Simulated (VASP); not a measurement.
# HgTe (P3_121) in VASP: relaxation of cell and atoms with PBEsol

Aim: the relaxation of cell and atoms of HgTe with PBEsol.

All numbers are computed with VASP 6.6.1; they aren't measurements. Logs are shortened: lines on timing, memory, paths and dates and some standing lists are left out, and cuts for length are marked.

## 1. Starting point

The structure is trigonal, space group P3_121 (No. 152). The conventional cell has a = 4.655 Å, b = 4.655 Å, c = 10.423 Å, α = 90.00°, β = 90.00°, γ = 120.00°. Hg (site symmetry 2) has 2 Te at 2.72 Å as nearest neighbours. Te (site symmetry 2) has 2 Hg at 2.72 Å as nearest neighbours.

Measurements of this composition are mostly on another form, of space group No. 216.

## 2. Relaxation of cell and atoms, PBEsol

INCAR

```
  ALGO = Normal
  EDIFF = 1E-6
  EDIFFG = -0.01
  ENCUT = 600
  GGA = PS
  IBRION = 2
  ISIF = 3
  ISMEAR = 0
  KPAR = 2
  LASPH = T
  LCHARG = F
  LREAL = F
  LWAVE = F
  NELM = 80
  NSW = 40
  PREC = Accurate
  SIGMA = 0.02
```

KPOINTS

```
k-points
0
Gamma
  6 6 4
```

POSCAR

```
HgTe
1.0
    4.6554375016      0.0000000000      0.0000000000
   -2.3277187508      4.0317271421      0.0000000000
    0.0000000000      0.0000000000     10.4231886400
Hg Te
3 3
Direct
    0.6838584700      0.0000000000      0.3333333333
    0.0000000000      0.6838584700      0.6666666667
    0.3161415300      0.3161415300      0.0000000000
    0.5144290500      0.0000000000      0.8333333333
    0.0000000000      0.5144290500      0.1666666667
    0.4855709500      0.4855709500      0.5000000000
```

Potentials or basis: VASP PAW PBE potentials, release 64 (Hg, Te).

Launch:

```console
cat potpaw_PBE.64/Hg/POTCAR potpaw_PBE.64/Te/POTCAR > POTCAR
mpirun -np 2 vasp_std > vasp.out
```

OUTCAR:

```text
EDIFF = 1E-6
   EDIFFG = -0.01
   ENCUT = 600
   GGA = PS
   IBRION = 2
   ISIF = 3
   ISMEAR = 0
   LASPH = T
   LREAL = F
   NELM = 80
   NSW = 40
   PREC = Accurate

 ion  position               nearest neighbor table
   1  0.684  0.000  0.333-   5 2.72   6 2.72   5 3.33   6 3.33   5 3.69   6 3.69
   2  0.000  0.684  0.667-   4 2.72   6 2.72   4 3.33   6 3.33   4 3.69   6 3.69
   3  0.316  0.316  0.000-   4 2.72   5 2.72   4 3.33   5 3.33   5 3.69   4 3.69
   4  0.514  0.000  0.833-   2 2.72   3 2.72   2 3.33   3 3.33   2 3.69   3 3.69
   5  0.000  0.514  0.167-   1 2.72   3 2.72   1 3.33   3 3.33   1 3.69   3 3.69
   6  0.486  0.486  0.500-   1 2.72   2 2.72   1 3.33   2 3.33   2 3.69   1 3.69

  LATTYP: Found a hexagonal cell.
 ALAT       =     4.6554375016
 C/A-ratio  =     2.2389278422

  Lattice vectors:

 A1 = (   4.6554375016,   0.0000000000,   0.0000000000)
 A2 = (  -2.3277187508,   4.0317271421,   0.0000000000)
 A3 = (   0.0000000000,   0.0000000000,  10.4231886400)

Analysis of symmetry for initial positions (statically):
=====================================================================
 Subroutine PRICEL returns:
 Original cell was already a primitive cell.

 Routine SETGRP: Setting up the symmetry group for a
 hexagonal supercell.

 Subroutine GETGRP returns: Found  6 space group operations
 (whereof  2 operations were pure point group operations)
 out of a pool of 24 trial point group operations.

The static configuration has the point symmetry C_2 .
 The point group associated with its full space group is D_3 .

Analysis of symmetry for dynamics (positions and initial velocities):
=====================================================================
 Subroutine PRICEL returns:
 Original cell was already a primitive cell.

 Routine SETGRP: Setting up the symmetry group for a
 hexagonal supercell.

 Subroutine GETGRP returns: Found  6 space group operations
 (whereof  2 operations were pure point group operations)
 out of a pool of 24 trial point group operations.

The dynamic configuration has the point symmetry C_2 .
 The point group associated with its full space group is D_3 .

 Subroutine INISYM returns: Found  6 space group operations
 (whereof  2 operations are pure point group operations),
 and found     1 'primitive' translations

----------------------------------------------------------------------------------------

                                     Primitive cell

  volume of cell :     195.6376

  direct lattice vectors                    reciprocal lattice vectors
     4.655437502  0.000000000  0.000000000     0.214802583  0.124016329  0.000000000
    -2.327718751  4.031727142  0.000000000     0.000000000  0.248032658  0.000000000
     0.000000000  0.000000000 10.423188640     0.000000000  0.000000000  0.095939931

  length of vectors
     4.655437502  4.655437502 10.423188640     0.248032658  0.248032658  0.095939931

  position of ions in fractional coordinates (direct lattice)
     0.683858470  0.000000000  0.333333333
     0.000000000  0.683858470  0.666666667
     0.316141530  0.316141530  0.000000000
     0.514429050  0.000000000  0.833333333
     0.000000000  0.514429050  0.166666667
     0.485570950  0.485570950  0.500000000

  ion indices of the primitive-cell ions
   primitive index   ion index
                 1           1
                 2           2
                 3           3
                 4           4
                 5           5
                 6           6

----------------------------------------------------------------------------------------

 KPOINTS: k-points

Automatic generation of k-mesh.
 Grid dimensions read from file:
 generate k-points for:    6    6    4

 Generating k-lattice:

  Cartesian coordinates                     Fractional coordinates (reciprocal lattice)
     0.035800430  0.020669388  0.000000000     0.166666667 -0.000000000  0.000000000
     0.000000000  0.041338776  0.000000000     0.000000000  0.166666667  0.000000000
     0.000000000  0.000000000  0.023984983     0.000000000  0.000000000  0.250000000

  Length of vectors
     0.041338776  0.041338776  0.023984983

  Shift w.r.t. Gamma in fractional coordinates (k-lattice)
     0.000000000  0.000000000  0.000000000

 Subroutine IBZKPT returns following result:
 ===========================================

 Found     24 irreducible k-points:

 Following reciprocal coordinates:
            Coordinates               Weight
  0.000000  0.000000  0.000000      1.000000
  0.166667 -0.000000  0.000000      6.000000
  0.333333 -0.000000  0.000000      6.000000
  0.500000 -0.000000  0.000000      3.000000
  0.166667  0.166667  0.000000      6.000000
  0.333333  0.166667  0.000000     12.000000
[... 16 lines left out ...]
  0.333333  0.166667  0.500000     12.000000
  0.333333  0.333333  0.500000      2.000000
   k-points           NKPTS =     24   k-points in BZ     NKDIM =     24   number of bands    NBANDS=     32
   number of dos      NEDOS =    301   number of ions     NIONS =      6
   total plane-waves  NPLWV = 134400
   dimension x,y,z NGX =    40 NGY =   40 NGZ =   84
   dimension x,y,z NGXF=    80 NGYF=   80 NGZF=  168
   ions per type =               3   3
   NGX,Y,Z   is equivalent  to a cutoff of  14.28, 14.28, 13.40 a.u.
   NGXF,Y,Z  is equivalent  to a cutoff of  28.57, 28.57, 26.80 a.u.
 SYSTEM =  unknown system
   PREC   = accura    normal or accurate (medium, high low for compatibility)
   ISTART =      0    job   : 0-new  1-cont  2-samecut
   ICHARG =      2    charge: 1-file 2-atom 10-const
   ISPIN  =      1    spin polarized calculation?
   LNONCOLLINEAR =      F non collinear calculations
   LSORBIT =      F    spin-orbit coupling
   LASPH  =      T    aspherical Exc in radial PAW
   ENCUT  =  600.0 eV  44.10 Ry    6.64 a.u.   9.30  9.30 20.82*2*pi/ulx,y,z
   NELM   =     80;   NELMIN=  2; NELMDL= -5     # of ELM steps
   EDIFF  = 0.1E-05   stopping-criterion for ELM
   LREAL  =      F    real-space projection
   EDIFFG = -.1E-01   stopping-criterion for IOM
   NSW    =     40    number of steps for IOM
   IBRION =      2    ionic relax: 0-MD 1-quasi-New 2-CG
   NFREE  =      1    steps in history (QN), initial steepest desc. (CG)
   ISIF   =      3    stress and relaxation
   ISYM   =      2    0-nonsym 1-usesym 2-fastsym
   POTIM  = 0.5000    time-step for ionic-motion
   TEBEG  =    0.0;   TEEND  =   0.0 temperature during run
   PSTRESS=    0.0 pullay stress
   NELECT =      54.0000    total number of electrons
   NUPDOWN=      -1.0000    fix difference up-down
   EMIN   =  10.00;   EMAX   =-10.00  energy-range for DOS
   EFERMI =   0.00;   METHOD = LEGACY
   ISMEAR =     0;   SIGMA  =   0.02  broadening in eV -4-tet -1-fermi 0-gaus
   EFERMI_NEDOS =   21; number of points for ismear=-14 and -15
   IALGO  =     38    algorithm
   IMIX   =      4    mixing-type and parameters
     AMIX     =   0.40;   BMIX     =  1.00
     AMIX_MAG =   1.60;   BMIX_MAG =  1.00
  volume/ion in A,a.u.               =      32.61       220.04
  Fermi-wavevector in a.u.,A,eV,Ry     =   1.065914  2.014285 15.458556  1.136172
  Thomas-Fermi vector in A             =   2.201481
   LORBIT       =      0    0 simple, 1 ext, 2 COOP (PROOUT), +10 PAW based schemes
   GGA     = PS    functional components
   LHFCALC =     F    Hartree Fock is set to
   AEXX    =    0.0000 exact exchange contribution
   IVDW    =     0    specifies the selected vdW correction
   LEPSILON=     F    determine dielectric tensor
   LRPA    =     F    only Hartree local field effects (RPA)
 conjugate gradient relaxation of ions
 non-spin polarized calculation
 Gauss-broadening in eV      SIGMA  =   0.02
  energy-cutoff  :      600.00
  volume of cell :      195.64
 maximum number of plane-waves:      6605
 NGX is ok and might be reduce to    40
   NGX = 19   NGY = 19   NGZ = 41

--------------------------------------- Ionic step        1  -------------------------------------------

 number of electron      53.9999998 magnetization

 Free energy of the ion-electron system (eV)
  ---------------------------------------------------
  ext. energy  EPLUGINS =         0.00000000
  ---------------------------------------------------
  free energy    TOTEN  =       -12.77097558 eV

  energy without entropy =      -12.77097558  energy(sigma->0) =      -12.77097558

------------------------ aborting loop because EDIFF is reached ----------------------------------------

  FORCE on cell =-STRESS in cart. coord.  units (eV):
  Direction    XX          YY          ZZ          XY          YZ          ZX
  --------------------------------------------------------------------------------------
  -------------------------------------------------------------------------------------
  Total       -1.7134806     -1.7134806     -2.0954281      0.0000000      0.0000000      0.0000000
  in kB      -14.0325809    -14.0325809    -17.1605468      0.0000000      0.0000000      0.0000000
  external PRESSURE =     -15.0752362 kB  Pullay stress =       0.0000000 kB
[... 101 lines left out ...]
  FREE ENERGIE OF THE ION-ELECTRON SYSTEM (eV)
  ---------------------------------------------------
  free  energy   TOTEN  =       -12.8054693408 eV

  energy  without entropy=      -12.8054693408  energy(sigma->0) =      -12.80546934

[... ionic steps 4 to 19 ...]

--------------------------------------- Ionic step       20  -------------------------------------------

 number of electron      54.0000003 magnetization

------------------------ aborting loop because EDIFF is reached ----------------------------------------

  FORCE on cell =-STRESS in cart. coord.  units (eV):
  Direction    XX          YY          ZZ          XY          YZ          ZX
  --------------------------------------------------------------------------------------
  -------------------------------------------------------------------------------------
  Total       -0.0099037     -0.0099037     -0.0097117      0.0000000      0.0000000      0.0000000
  in kB       -0.0883289     -0.0883289     -0.0866168      0.0000000      0.0000000      0.0000000
  external PRESSURE =      -0.0877582 kB  Pullay stress =       0.0000000 kB
[... 65 lines left out ...]
  energy  without entropy=      -12.8849968251  energy(sigma->0) =      -12.88499683

--------------------------------------- Ionic step       22  -------------------------------------------

 number of electron      54.0000003 magnetization

 Free energy of the ion-electron system (eV)
  ---------------------------------------------------
  ext. energy  EPLUGINS =         0.00000000
  ---------------------------------------------------
  free energy    TOTEN  =       -12.88501959 eV

  energy without entropy =      -12.88501959  energy(sigma->0) =      -12.88501959

 E-fermi :   4.0833     XC(G=0):  -9.7148

 val. band max:        3.9614324715   @ k =   0.0000   0.0000   0.5000
 cond. band min:       4.2538061943   @ k =   0.0000   0.0000   0.0000
 fundamental gap:      0.2923737228
 Fermi energy:         4.0833488073

 k-point     1 :       0.0000    0.0000    0.0000
  band No.  band energies     occupation
      1      -8.3276      2.00000
      2      -7.4065      2.00000
      3      -7.4065      2.00000
      4      -3.4964      2.00000
      5      -3.4964      2.00000
      6      -3.2450      2.00000
[... 862 lines left out ...]
  FREE ENERGIE OF THE ION-ELECTRON SYSTEM (eV)
  ---------------------------------------------------
  free  energy   TOTEN  =       -12.8850195928 eV

  energy  without entropy=      -12.8850195928  energy(sigma->0) =      -12.88501959

 reached required accuracy - stopping structural energy minimisation
```

Wall time 22 min (2 MPI ranks of Intel Xeon Platinum 8259CL at 2.50GHz (Skylake/Cascade Lake), shared host); peak memory 0.47 GiB.

Results:

- Free energy: -12.8850 eV
- Relaxed volume: 29.93 Å³/atom
- Relaxed cell: a = 4.517 Å, b = 4.517 Å, c = 10.161 Å, α = 90.00°, β = 90.00°, γ = 120.00°
- Space group after relaxing (to 0.05 Å): P3_121 (No. 152)
- Energy gained by relaxing: 19.0 meV/atom
- Ionic steps: 22
- Pressure after relaxing: 0.0 GPa
- Largest force after relaxing: 0.010 eV/Å
- Band gap on the k mesh: 0.29 eV, indirect (least direct gap 0.50 eV)

Forces on the atoms (eV/Å):
```
Hg   0.010  0.000  0.000
Hg  -0.005  0.008  0.000
Hg  -0.005 -0.008  0.000
Te  -0.004  0.000  0.000
Te   0.002 -0.004  0.000
Te   0.002  0.004  0.000
```

Step by step:
| step | energy change (eV) | largest force (eV/Å) | pressure (GPa) | volume (Å³) |
| --- | --- | --- | --- | --- |
| 1 | 0.0000 | 0.0395 | -1.51 | 195.64 |
| 2 | -0.0325 | 0.3391 | 0.44 | 187.08 |
| 3 | -0.0345 | 0.2763 | 0.03 | 188.68 |
| 4 | -0.0452 | 0.2414 | 0.00 | 187.67 |
| 5 | -0.0695 | 0.1457 | 0.06 | 184.67 |
| 6 | -0.0844 | 0.1268 | 0.28 | 178.77 |
| 7 | -0.0870 | 0.1441 | -0.64 | 181.40 |
| 8 | -0.0888 | 0.1145 | -0.28 | 180.38 |
| 9 | -0.0954 | 0.0987 | -0.15 | 179.87 |
| 10 | -0.1037 | 0.0616 | 0.11 | 178.63 |
| 11 | -0.1040 | 0.0516 | 0.19 | 178.30 |
| 12 | -0.1079 | 0.0397 | -0.19 | 179.65 |
| 13 | -0.1081 | 0.0513 | -0.30 | 180.10 |
| 14 | -0.1110 | 0.0353 | -0.19 | 179.82 |
| 15 | -0.1135 | 0.0067 | 0.03 | 179.31 |
| 16 | -0.1136 | 0.0092 | 0.06 | 179.21 |
| 17 | -0.1138 | 0.0097 | 0.01 | 179.47 |
| 18 | -0.1139 | 0.0171 | -0.07 | 179.79 |
| 19 | -0.1140 | 0.0103 | -0.02 | 179.68 |
| 20 | -0.1140 | 0.0101 | -0.01 | 179.64 |
| 21 | -0.1140 | 0.0101 | -0.01 | 179.62 |
| 22 | -0.1140 | 0.0097 | 0.02 | 179.58 |

Final structure:
```
Hg Te
1.0
     4.51736    0.00000    0.00000
    -2.25868    3.91215    0.00000
     0.00000    0.00000   10.16123
Hg Te
3 3
Cartesian
  2.8890 0.0000 3.3871
  -1.4445 2.5019 6.7742
  0.8142 1.4102 0.0000
  2.4507 0.0000 8.4677
  3.2920 2.1224 1.6935
  1.0333 1.7897 5.0806
```

Levels at points of the mesh, in eV from the valence-band top:
```csv
k point,band 25,band 26,band 27,band 28,band 29,band 30
"(0.00, 0.00, 0.00)",-0.26,-0.26,-0.21,0.29,2.04,2.04
"(0.50, 0.00, 0.00)",-1.57,-1.18,-0.97,0.48,1.22,1.66
"(0.00, 0.00, 0.50)",-0.30,-0.30,0.00,1.30,1.30,2.00
"(0.50, 0.00, 0.50)",-2.06,-1.25,-1.00,0.76,1.26,2.38
```

Caveat: the PAW data sets were made with another functional, which shifts forces and pressure a little; spin-orbit coupling is left out, which moves the levels of the heavy elements.
